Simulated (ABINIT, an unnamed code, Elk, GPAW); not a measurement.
The band gap of Bi2Te3

```cif
data_structure
_symmetry_space_group_name_H-M 'R-3m:H'
_symmetry_Int_Tables_number 166
_cell_length_a 4.3860
_cell_length_b 4.3860
_cell_length_c 30.4970
_cell_angle_alpha 90.000
_cell_angle_beta 90.000
_cell_angle_gamma 120.000
_cell_volume 508.07
loop_
_atom_site_label
_atom_site_type_symbol
_atom_site_symmetry_multiplicity
_atom_site_Wyckoff_symbol
_atom_site_fract_x
_atom_site_fract_y
_atom_site_fract_z
_atom_site_occupancy
Bi1 Bi 6 c 0.66667 0.33333 0.93333 1
Te1 Te 6 c 0.00000 0.00000 0.79050 1
Te2 Te 3 a 0.00000 0.00000 0.00000 1
```

```tsv
rung	level	program and potentials	cutoff (eV)	k mesh	smearing	task	core time	chip	band gap (eV)	miss (eV)	notes
GGA	PBEsol	unnamed code, all-electron LAPW, scalar-relativistic	-	7 × 7 × 7	fermi-dirac 0.05	band structure	2.2 min	Arm Neoverse V1	0.24	+0.07	-
GGA	PBE	unnamed code, SPMS NC	680	7 × 7 × 7	fermi-dirac 0.05	band structure	2.3 min	Arm Neoverse V1	0.28	+0.11	15.6 valence electrons an atom on average
LDA	LDA	ABINIT, JTH PAW LDA v2.0	408	4 × 4 × 4	fermi-dirac 0.05	single point	-	Arm Neoverse V1	0.21	+0.04	9.6 valence electrons an atom on average
GGA	PBE	ABINIT, JTH PAW PBE v2.0	408	4 × 4 × 4	fermi-dirac 0.05	single point	-	Arm Neoverse V1	0.29	+0.12	9.6 valence electrons an atom on average
GGA	PBEsol	ABINIT, JTH PAW PBE v2.0	408	4 × 4 × 4	fermi-dirac 0.05	single point	-	Arm Neoverse V1	0.24	+0.07	potentials made for PBE; 9.6 valence electrons an atom on average
LDA	LDA	unnamed code, JTH PAW LDA	1800	7 × 7 × 7	fermi-dirac 0.05	band structure	5.1 min	Intel Xeon Platinum 8259CL Skylake/Cascade Lake	0.20	+0.03	9.6 valence electrons an atom on average
GGA	PBE	ABINIT, JTH PAW PBE v2.0	408	6 × 6 × 6	fermi-dirac 0.05	single point	-	Arm Neoverse V1	0.28	+0.11	9.6 valence electrons an atom on average
GGA	PBE	Elk, all-electron APW+lo	-	7 × 7 × 7	fermi-dirac 0.05	band structure	-	Intel Xeon	0.28	+0.11	-
GGA	PBE	GPAW, GPAW PAW data sets (gpaw-data 1.2.1)	600	5 × 5 × 5	fermi-dirac 0.05	band structure	-	Intel Xeon	0.26	+0.09	9.6 valence electrons an atom on average
model potential	TB-mBJ	Elk, all-electron APW+lo	-	7 × 7 × 7	fermi-dirac 0.05	band structure	-	Intel Xeon	0.56	+0.39	-
```

Times are single runs on shared hosts and different chips, so they are rough; meshes, cutoffs and the tasks' sizes weigh on the time. All rows: no spin polarisation. Gaps are the least found on the k mesh or the band path, and a mesh can miss the band edges. Smearing widths are in eV. The cell comes from a database and isn't always the measured one. Meshes differ between rows, which moves values too. All levels ran on this one cell, unrelaxed unless noted. Meshes are those of the run's cell of 5 atoms unless a note names another. Misses use the values as printed. Runs on faulty files, with rough fits or with known faults for this quantity aren't shown. No row holds spin-orbit coupling.

By rung: LDA 0.20 to 0.21; GGA 0.24 to 0.29; model potential 0.56 (eV). Measured: 0.17 eV (arxiv:2412.10539). Closest is LDA with the unnamed code, JTH PAW LDA (+0.03 eV), and PBE misses by +0.11 eV on plain settings. The runs are for a static lattice, while measurements hold temperature and zero-point motion; rows without SOC leave out spin-orbit coupling, which moves the band edges where heavy atoms are present.

Every calculated gap lies above the measured 0.17 eV, the reverse of the usual semilocal underestimate. The likely cause is the missing relativistic splitting of the Bi and Te p states. In Bi2Te3, spin-orbit coupling pushes the Bi-derived conduction states and Te-derived valence states past each other near Γ, and their hybridisation then opens an inverted gap. The scalar-relativistic gap instead separates p bands in their normal order, so the near-match of LDA is probably a cancellation of errors and doesn't make it the better functional for this material.

At matched ABINIT settings the gap rises from 0.21 eV in LDA to 0.24 eV in PBEsol and 0.29 eV in PBE, and TB-mBJ in Elk doubles the PBE value from 0.28 to 0.56 eV. The larger TB-mBJ miss is thus no verdict on that potential: a wider uninverted gap leaves more for spin-orbit coupling to overcome before the bands invert. These gaps can't establish the topological character of the bulk bands.
